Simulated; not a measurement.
## How TlI answers to pressure

```xyz
2
Lattice="4.1980 0.0000 0.0000 0.0000 4.1980 0.0000 0.0000 0.0000 4.1980" Properties=species:S:1:pos:R:3 pbc="T T T"
Tl    0.0000    0.0000    0.0000
I     2.0990    2.0990    2.0990
```

The cell is COD entry 9008795, as deposited and not checked against the literature; nothing was relaxed.

Spin–orbit coupling is left out, though it moves levels of the heavy atoms by tenths of an eV or more.

All numbers below come from DFT, LDA, all-electron LAPW, scalar-relativistic.

The runs use a Γ-centred 6×6×6 k mesh, Fermi–Dirac smearing of 0.03 eV, basis error target 0.5 meV/atom, no spin polarisation.

The cell is scaled evenly with fractional coordinates held. Semilocal gaps are too small, but their slopes carry over better.

```json
{"V/V(cell)": "0.9400", "P (GPa)": "-0.90", "gap on the k mesh (eV)": "1.243"}
{"V/V(cell)": "0.9600", "P (GPa)": "-1.37", "gap on the k mesh (eV)": "1.323"}
{"V/V(cell)": "0.9800", "P (GPa)": "-1.78", "gap on the k mesh (eV)": "1.398"}
{"V/V(cell)": "0.9900", "P (GPa)": "-1.96", "gap on the k mesh (eV)": "1.433"}
{"V/V(cell)": "1.0000", "P (GPa)": "-2.13", "gap on the k mesh (eV)": "1.468"}
{"V/V(cell)": "1.0100", "P (GPa)": "-2.29", "gap on the k mesh (eV)": "1.501"}
{"V/V(cell)": "1.0200", "P (GPa)": "-2.44", "gap on the k mesh (eV)": "1.532"}
{"V/V(cell)": "1.0400", "P (GPa)": "-2.70", "gap on the k mesh (eV)": "1.593"}
```

From the rows at 0.9900 and 1.0100, what is the bulk modulus at the cell's volume?

B = −ΔP/Δln V = −[(-2.29) − (-1.96)]/0.02000 = 16.5 GPa. This is the modulus at -2.13 GPa, not at zero pressure.

What are the gap's volume deformation potential and pressure coefficient?

dEg/dln V = (1.501 − 1.433)/0.02000 = 3.40 eV, and dEg/dP = −(dEg/dln V)/B = -206 meV/GPa: pressure narrows the gap.

Predict the row at V/V(cell) = 1.0600. How far is a linear estimate of P off?

P = -2.93 GPa, gap 1.648 eV. The linear estimate P(cell) − B ln(V/V(cell)) = -3.09 GPa misses by 0.16 GPa, since the modulus falls on expansion.

Timing: 9 timed runs behind this (inputs of 2 atoms) needed 12 to 29 s of wall time each (median 12 s), on one thread of Arm Neoverse V2. Launch command: `dft run input.yaml --threads 1 --pin off --max-ram 3072MiB --backend cpu --events-out ev --progress --plain --runs-dir out`. The hosts were shared with other jobs. The program was a development build.
